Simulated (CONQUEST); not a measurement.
Crystal: GaBi.

```
Bi Ga
1.0
     4.50097    0.00000    0.00000
     0.00000    4.50097    0.00000
     0.00000    0.00000    6.36533
Bi Ga
2 2
Direct
  0.00000 0.00000 0.00000
  0.50000 0.50000 0.50000
  0.00000 0.50000 0.25000
  0.50000 0.00000 0.75000
```

The cell comes from a database or a generator and needn't be the stable form of this composition.

* Program: CONQUEST 1.3
* Task: single point
* Functional: PBE
* Potentials or basis: PseudoDojo NC PBE, DZP, grid cutoff 120 Ha
* k mesh: 6 × 6 × 4
* Occupations: fermi-dirac, width 0.05 eV
* Spin: no spin polarisation

On this cell: pressure 1.6 GPa; largest force zero by symmetry; band gap on the k mesh none (metal or under the smearing width).

The same run follows on a disturbed copy (atoms moved at random, drawn with an rms of 0.05 Å):

```
Bi Ga
1.0
     4.50097    0.00000    0.00000
     0.00000    4.50097    0.00000
     0.00000    0.00000    6.36533
Bi Ga
2 2
Direct
  0.00440 0.99647 0.99550
  0.50440 0.49647 0.49550
  0.00777 0.50146 0.24523
  0.50777 0.00146 0.74523
```

What changes?

The energy (extrapolated to zero smearing) moves by +1.3 meV/atom; pressure 1.6 GPa; largest force 0.185 eV/Å; band gap on the k mesh none (metal or under the smearing width).

Forces in eV/Å, atoms in the order of the input:
```
Bi   0.096  0.157 -0.012
Bi   0.096  0.157 -0.012
Ga  -0.098 -0.149  0.012
Ga  -0.098 -0.149  0.012
```

The forces don't sum to zero, so they hold noise of the program's grid.

Caveats: the box holds several primitive cells, so bands are folded and the points are those of the box's own zone; spin-orbit coupling is left out, which moves the levels of the heavy elements; the basis of atomic orbitals isn't converged, which shifts pressures, moduli and gaps; the run breaks the cell's symmetry a little (some runs).

Of two timed runs behind this (PBE single point), the shorter took 35 s of wall time and the longer 36 s, on one thread of AMD EPYC 9R45 (Zen 5). Launch command: `Conquest`. The hosts were shared with other jobs.
